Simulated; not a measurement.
## TiCo: the effect of target pressure

TiCo:

```
Co Ti
1.0
     2.98611    0.00000    0.00000
     0.00000    2.98611    0.00000
     0.00000    0.00000    2.98611
Co Ti
1 1
Cartesian
  1.4931 1.4931 1.4931
  0.0000 0.0000 0.0000
```

The cell comes from a database or a generator and needn't be the stable form of this composition.

Alike in all runs:

- Program: an electronic-structure code
- Task: relaxation of cell and atoms
- Functional: PBEsol
- Potentials or basis: built-in PAW
- Cutoff: 420 eV (not typed: the program's choice for these potentials)
- k mesh: 9 × 9 × 9
- Occupations: fermi-dirac, width 0.05 eV
- Spin: collinear spin, ferromagnetic start
- Starting moments: [2.0, 1.0] μB

Each run relaxes the cell or the atoms first.

```tsv
target pressure	relaxed volume (Å³/atom)	moment (μB)
0 GPa	12.68	0.61
2 GPa	12.55	0.59
5 GPa	?	?
10 GPa	12.09	0.53
20 GPa	11.61	0.48
30 GPa	11.21	0.45
```

Task: What does the run with target pressure 5 GPa give?

Result: Relaxed volume 12.36 Å³/atom; moment 0.57 μB.

Worked out: In Murnaghan's law V^(-B') rises as a straight line in P. The other rows fit best with B' = 3.7, V0 = 12.68 Å³/atom and B0 = 192 GPa, which gives 12.37 Å³/atom at 5 GPa, against the run's 12.36. A parabola through the other rows of the moment, of slope -0.00774 μB per GPa there, gives 0.57 μB, against the run's 0.57.

Caveats: the plane-wave basis is chosen anew once the cell has moved, so the energies of steps on either side of that aren't comparable; the PAW data sets come from PBE, with cores solved anew for the run's functional, which leaves a small shift of forces and pressure; the volume moved by over 15 % (some runs).

Cost: 6 timed runs behind this (PBEsol cell relaxation; inputs of 2 atoms) took 5.1 to 7.5 s of wall time each (median 7.4 s), on 2 threads of Arm Neoverse V2. Launch command: `dft run input.yaml --threads 2 --pin off --max-ram 5632MiB --backend cpu --events-out ev --progress --plain --runs-dir out`. The hosts were shared, so the times are rough. The program was a development build.
